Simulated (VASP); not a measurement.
# Relaxation of the cell: assorted systems

PBE, VASP 6.6.1. Cutoff, mesh and other numerical settings are chosen for each system.

| System | Space group | k mesh | Volume (Å³) |
|---|---|---|---|
| C | P6_3/mmc | 9 × 9 × 3 | 40.859 |
| C | Cmme | 9 × 9 × 3 | 41.087 |
| BN | P6_3/mmc | 9 × 9 × 3 | 41.773 |
| ZnO | P6_3mc | 10 × 10 × 6 | ? |
| SnO | P4/nmm | 5 × 5 × 4 | 75.546 |
| PbO | P4/nmm | 7 × 7 × 6 | 92.152 |
| Mg | P6_3/mmc | 13 × 13 × 7 | 45.707 |

What does the same calculation give for ZnO?

## Answer

Volume (Å³): 49.663.

Limits: Where layers or molecules are held by dispersion, a functional without it leaves their spacing and the volume unphysical.

## Input for Mg (P6_3/mmc)

INCAR.step1:
```
SYSTEM = Mg
GGA = PE
ISMEAR = 0
SIGMA = 0.04
LWAVE = .False.
LCHARG = .False.
NSW = 80
PREC = Accurate
LASPH = .True.
LREAL = .False.
ALGO = Normal
EDIFF = 1E-7
NELM = 120
GGA_COMPAT = .False.
IBRION = 2
ISIF = 3
EDIFFG = -0.002
NELMIN = 4
ENCUT = 650
POTIM = 0.5
```

INCAR.step4, as INCAR.step1 but for:
```
- NSW = 80
- IBRION = 2
- ISIF = 3
- EDIFFG = -0.002
- NELMIN = 4
- POTIM = 0.5
+ ISIF = 2
```

KPOINTS:
```
Automatic mesh
0
Gamma
  13 13 7
  0 0 0
```

POSCAR.step1:
```
Mg
1.0
    3.2093000000      0.0000000000      0.0000000000
   -1.6046500000      2.7793353284      0.0000000000
    0.0000000000      0.0000000000      5.2103000000
Mg
2
Direct
    0.6666666667      0.3333333333      0.7500000000
    0.3333333333      0.6666666667      0.2500000000
```

Commands (each step's output is kept before the next begins):
```
cat potpaw_PBE.64/Mg/POTCAR > POTCAR
cp INCAR.step1 INCAR
cp POSCAR.step1 POSCAR
mpirun -np 1 vasp_std > vasp.out
cp CONTCAR POSCAR
mpirun -np 1 vasp_std > vasp.out
cp CONTCAR POSCAR
mpirun -np 1 vasp_std > vasp.out
cp CONTCAR POSCAR
cp INCAR.step4 INCAR
mpirun -np 1 vasp_std > vasp.out
```

Run times: 7 timed runs behind this (PBE cell relaxation; inputs of 2 to 4 atoms) took 57 s to 10 min of wall time each (median 2.3 min), on 1 to 4 MPI ranks of various AMD EPYC and Intel Xeon processors. The hosts were shared with other jobs.
